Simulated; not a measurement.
Runs of the program on ZnF2. The structure is tetragonal, space group P4_2/mnm (No. 136). The conventional cell has a = 4.705 Å, b = 4.705 Å, c = 3.134 Å, α = 90.00°, β = 90.00°, γ = 90.00°. Zn (site symmetry mmm) has 6 F at 2.01 to 2.05 Å as nearest neighbours. F (site symmetry m2m) has 3 Zn at 2.01 to 2.05 Å as nearest neighbours.

| task | level | cell | k mesh | cutoff (eV) | smearing | gap on the mesh (eV) | pressure (GPa) | relaxed volume (Å³/atom) |
| --- | --- | --- | --- | --- | --- | --- | --- | --- |
| Born charges and dielectric tensor | PBE | as given | 6 × 6 × 8 | 420 | fixed | 3.55 | - | - |
| phonons | PBE | as given | 6 × 6 × 8 | 420 | fixed | 3.55 | - | - |
| relaxation of cell and atoms | PBEsol | relaxed | 6 × 6 × 9 | 420 | fermi-dirac 0.05 eV | (a) | 0.0 | 11.60 |
| relaxation of cell and atoms | r2SCAN | relaxed | 6 × 6 × 9 | 500 | fermi-dirac 0.05 eV | 4.28 | 0.0 | 11.53 |

Alike in all rows: potentials or basis built-in PAW; no spin polarisation.

Question: Estimate the missing entries.

Answer: (a) 3.45.

Caveats: odd divisions of the mesh miss points on the zone boundary, where band edges often lie, so the gap on the mesh can be too wide (some runs); the plane-wave basis is chosen anew once the cell has moved, so the energies of steps on either side of that aren't comparable (some runs); the PAW data sets come from PBE, with cores solved anew for the run's functional, which leaves a small shift of forces and pressure (some runs).

A k mesh can miss the band edges.

Time and hardware: 4 timed runs behind this took 22 s to 2.6 min of wall time each, on 2 threads of Intel Xeon at 2.7 GHz. Among them: PBEsol cell relaxation (6 atoms), 22 s; r2SCAN cell relaxation (6 atoms), 29 s; PBE phonon run, 2.6 min. The times give a sense of scale, and aren't a controlled comparison. The hosts were shared with other jobs. The program was a development build.
